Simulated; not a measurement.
A relaxation computed with an electronic-structure code, from input to last step.

```yaml
crystal:
  lattice:
    - [2.300587906, -5.076959585, 0.0]
    - [2.300587906, 5.076959585, 0.0]
    - [0.0, 0.0, 4.4957525312]
  atoms:
    - { symbol: Li, position: [0.7517910022, 0.2482089978, 0.25] }
    - { symbol: Li, position: [0.607601401, 0.392398599, 0.75] }
    - { symbol: Li, position: [0.3994828922, 0.6005171078, 0.25] }
    - { symbol: In, position: [0.9045102372, 0.0954897628, 0.75] }
    - { symbol: In, position: [0.0947058874, 0.9052941126, 0.25] }
basis:
  ecutwfc: 500
kpoints:
  mp_grid: { grid: [8, 8, 8] }
hamiltonian:
  xc: r2scan
scf:
  occupations: { method: gaussian, width: 0.1 }
output:
  forces: true
  stress: true
  eigenvalues: true
relax:
  adjacent_minimum: "off"
  f_tol: 0.025
  max_steps: 70
  cell: { stress_tol: 0.12 }
```

```bash
dft run input.yaml --threads 2 --pin off --max-ram 5120MiB --backend cpu --events-out ev --progress --plain --runs-dir out
```

Computed with DFT r2SCAN, scalar-relativistic, plane waves, PAW.

Of 9 frames 9 are shown, positions in Å and forces in eV/Å; the SCF threshold varies from step to step. Steps run on the plane waves of an earlier cell, with a Pulay correction in the pressure. The basis is chosen afresh for the last frame, the zero of the energies, and at times for earlier ones too; energy and pressure step there, also at an unchanged geometry.

```xyz
5
Lattice="2.3006 -5.0770 0.0000 2.3006 5.0770 0.0000 0.0000 0.0000 4.4958" Properties=species:S:1:pos:R:3:forces:R:3 pbc="T T T" step=1 free_energy_over_end_meV_per_atom=13.50 pressure_GPa=0.07
Li    2.3006   -2.5567    1.1239    0.0000   -0.0321    0.0000
Li    2.3006   -1.0926    3.3718    0.0000    0.0320    0.0000
Li    2.3006    1.0206    1.1239    0.0000   -0.0384    0.0000
In    2.3006   -4.1074    3.3718    0.0000   -0.0692    0.0000
In    2.3006    4.1153    1.1239    0.0000    0.1077    0.0000
5
Lattice="2.2664 -5.0864 0.0000 2.2664 5.0864 0.0000 0.0000 0.0000 4.5672" Properties=species:S:1:pos:R:3:forces:R:3 pbc="T T T" step=2 free_energy_over_end_meV_per_atom=10.39 pressure_GPa=0.09
Li    2.2664   -2.5783    1.1418    0.0000   -0.0098    0.0000
Li    2.2664   -1.0970    3.4254    0.0000   -0.0305    0.0000
Li    2.2664    0.9979    1.1418    0.0000    0.0324    0.0000
In    2.2664   -4.1325    3.4254    0.0000    0.0638    0.0000
In    2.2664    4.1843    1.1418    0.0000   -0.0559    0.0000
5
Lattice="2.2160 -5.1241 0.0000 2.2160 5.1241 0.0000 0.0000 0.0000 4.6385" Properties=species:S:1:pos:R:3:forces:R:3 pbc="T T T" step=3 free_energy_over_end_meV_per_atom=8.38 pressure_GPa=-0.08
Li    2.2160   -2.6175    1.1596    0.0000    0.0272    0.0000
Li    2.2160   -1.1480    3.4789    0.0000   -0.0105    0.0000
Li    2.2160    1.0273    1.1596    0.0000    0.0021    0.0000
In    2.2160   -4.1577    3.4789    0.0000    0.0720    0.0000
In    2.2160    4.2508    1.1596    0.0000   -0.0907    0.0000
5
Lattice="2.1522 -5.1984 0.0000 2.1522 5.1984 0.0000 0.0000 0.0000 4.6698" Properties=species:S:1:pos:R:3:forces:R:3 pbc="T T T" step=4 free_energy_over_end_meV_per_atom=6.75 pressure_GPa=-0.11
Li    2.1522   -2.6584    1.1675    0.0000    0.0307    0.0000
Li    2.1522   -1.1943    3.5024    0.0000    0.0192    0.0000
Li    2.1522    1.0417    1.1675    0.0000   -0.0171    0.0000
In    2.1522   -4.1934    3.5024    0.0000   -0.0128    0.0000
In    2.1522    4.3211    1.1675    0.0000   -0.0202    0.0000
5
Lattice="2.0698 -5.4522 0.0000 2.0698 5.4522 0.0000 0.0000 0.0000 4.5744" Properties=species:S:1:pos:R:3:forces:R:3 pbc="T T T" step=5 free_energy_over_end_meV_per_atom=5.01 pressure_GPa=0.11
Li    2.0698   -2.7656    1.1436    0.0000   -0.0301    0.0000
Li    2.0698   -1.2675    3.4308    0.0000    0.0329    0.0000
Li    2.0698    1.0707    1.1436    0.0000   -0.0326    0.0000
In    2.0698   -4.4001    3.4308    0.0000   -0.0126    0.0000
In    2.0698    4.5482    1.1436    0.0000    0.0423    0.0000
5
Lattice="1.9548 -5.6316 0.0000 1.9548 5.6316 0.0000 0.0000 0.0000 4.6136" Properties=species:S:1:pos:R:3:forces:R:3 pbc="T T T" step=6 free_energy_over_end_meV_per_atom=0.49 pressure_GPa=0.35
Li    1.9548   -2.8663    1.1534    0.0000    0.0008    0.0000
Li    1.9548   -1.3032    3.4602    0.0000   -0.0075    0.0000
Li    1.9548    1.0612    1.1534    0.0000    0.0157    0.0000
In    1.9548   -4.5361    3.4602    0.0000   -0.0236    0.0000
In    1.9548    4.7375    1.1534    0.0000    0.0145    0.0000
5
Lattice="1.9715 -5.6360 0.0000 1.9715 5.6360 0.0000 0.0000 0.0000 4.6562" Properties=species:S:1:pos:R:3:forces:R:3 pbc="T T T" step=7 free_energy_over_end_meV_per_atom=0.39 pressure_GPa=-0.18
Li    1.9715   -2.8590    1.1641    0.0000   -0.0345    0.0000
Li    1.9715   -1.3120    3.4922    0.0000   -0.0067    0.0000
Li    1.9715    1.0837    1.1641    0.0000   -0.0300    0.0000
In    1.9715   -4.5635    3.4922    0.0000    0.0292    0.0000
In    1.9715    4.7415    1.1641    0.0000    0.0419    0.0000
5
Lattice="1.9646 -5.6434 0.0000 1.9646 5.6434 0.0000 0.0000 0.0000 4.6397" Properties=species:S:1:pos:R:3:forces:R:3 pbc="T T T" step=8 free_energy_over_end_meV_per_atom=0.15 pressure_GPa=0.00
Li    1.9646   -2.8714    1.1599    0.0000    0.0046    0.0000
Li    1.9646   -1.3123    3.4797    0.0000   -0.0018    0.0000
Li    1.9646    1.0730    1.1599    0.0000   -0.0039    0.0000
In    1.9646   -4.5573    3.4797    0.0000    0.0013    0.0000
In    1.9646    4.7550    1.1599    0.0000   -0.0003    0.0000
5
Lattice="1.9646 -5.6434 0.0000 1.9646 5.6434 0.0000 0.0000 0.0000 4.6397" Properties=species:S:1:pos:R:3:forces:R:3 pbc="T T T" step=9 free_energy_over_end_meV_per_atom=0.00 pressure_GPa=0.00
Li    1.9646   -2.8714    1.1599    0.0000    0.0044    0.0000
Li    1.9646   -1.3123    3.4797    0.0000   -0.0018    0.0000
Li    1.9646    1.0730    1.1599    0.0000   -0.0038    0.0000
In    1.9646   -4.5573    3.4797    0.0000    0.0016    0.0000
In    1.9646    4.7550    1.1599    0.0000   -0.0004    0.0000
```

It took 3.3 min on 2 threads of Intel(R) Xeon(R) CPU @ 2.80GHz (Skylake/Cascade Lake), on a shared host, peak memory 0.84 GiB.